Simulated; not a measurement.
# Li3Sb (Fm-3m): equation of state

An exercise on one series of results from a longer session: the logs are not shown, and one member is left open.

Method: DFT PBE, scalar-relativistic, plane waves, PAW.

## The system as given

The structure is cubic, space group Fm-3m (No. 225). The conventional cell has a = 6.550 Å, b = 6.550 Å, c = 6.550 Å, α = 90.00°, β = 90.00°, γ = 90.00°. Around Li (site symmetry m-3m) lie 8 Li at 2.84 Å. Li (site symmetry -43m) has 4 Li at 2.84 Å and 4 Sb at 2.84 Å in its first shell of neighbours. Sb (site symmetry m-3m) is surrounded by 8 Li at 2.84 Å.

Coordinates:

```cif
data_structure
_symmetry_space_group_name_H-M 'P 1'
_symmetry_Int_Tables_number 1
_cell_length_a 4.6316
_cell_length_b 4.6316
_cell_length_c 4.6316
_cell_angle_alpha 60.000
_cell_angle_beta 60.000
_cell_angle_gamma 60.000
_cell_volume 70.26
loop_
_atom_site_label
_atom_site_type_symbol
_atom_site_fract_x
_atom_site_fract_y
_atom_site_fract_z
_atom_site_occupancy
Li1 Li 0.50000 0.50000 0.50000 1
Li2 Li 0.25000 0.25000 0.25000 1
Li3 Li 0.75000 0.75000 0.75000 1
Sb1 Sb 0.00000 0.00000 0.00000 1
```

An earlier run at PBE left this cell at 17.564 Å³/atom and 0.00 GPa (10×10×10 mesh).

Volume factors to run: 0.980, 1.020, 0.960, 1.040.

Set-up of the first run:

The input, input.yaml:

```yaml
crystal:
  lattice:
    - [0.0, 3.2530681794, 3.2530681794]
    - [3.2530681794, 0.0, 3.2530681794]
    - [3.2530681794, 3.2530681794, 0.0]
  atoms:
    - { symbol: Li, position: [0.5, 0.5, 0.5] }
    - { symbol: Li, position: [0.25, 0.25, 0.25] }
    - { symbol: Li, position: [0.75, 0.75, 0.75] }
    - { symbol: Sb, position: [0.0, 0.0, 0.0] }
basis:
  ecutwfc: 420
  ecutrho_ratio: 4
kpoints:
  mp_grid: { grid: [10, 10, 10] }
hamiltonian:
  xc: pbe
scf:
  occupations: { method: gaussian, width: 0.05 }
output:
  forces: true
  stress: true
  eigenvalues: true
```

Started as:

```console
dft run input.yaml --threads 2 --pin off --max-ram 2662MiB --backend cpu --events-out ev --progress --plain --runs-dir out
```

Steps of the session up to this table: Scaling the volume by 0.980; Volume × 1.020; At 0.960 of the relaxed volume; Volume × 1.040.

One table of the session follows, with a row left open; its other results are not shown here.

It belongs to the step «Energy and pressure against volume». 

```
volume (Å³/atom)  energy (meV/atom)  pressure (GPa)  gap (eV)
          16.861               3.03            1.43      0.74
          17.213                  ?               ?         ?
          17.564               0.00            0.00      0.72
          17.915               0.69           -0.62      0.71
          18.267               2.67           -1.18      0.70
```

Q: Estimate the row for volume (Å³/atom) = 17.213 from the others.

Worked estimate for «energy (meV/atom)». A straight line through the neighbours (16.861, 3.03) and (17.564, 0.00) gives 3.03 + (0.00 − 3.03) × (17.213 − 16.861) / (17.564 − 16.861) = 1.51; a parabola fitted to 3 rows on both sides gives 0.78.

The run gave: energy (meV/atom): 0.73; pressure (GPa): 0.68; gap (eV): 0.73. In «energy (meV/atom)» the line misses by +0.78 and the parabola by +0.05.
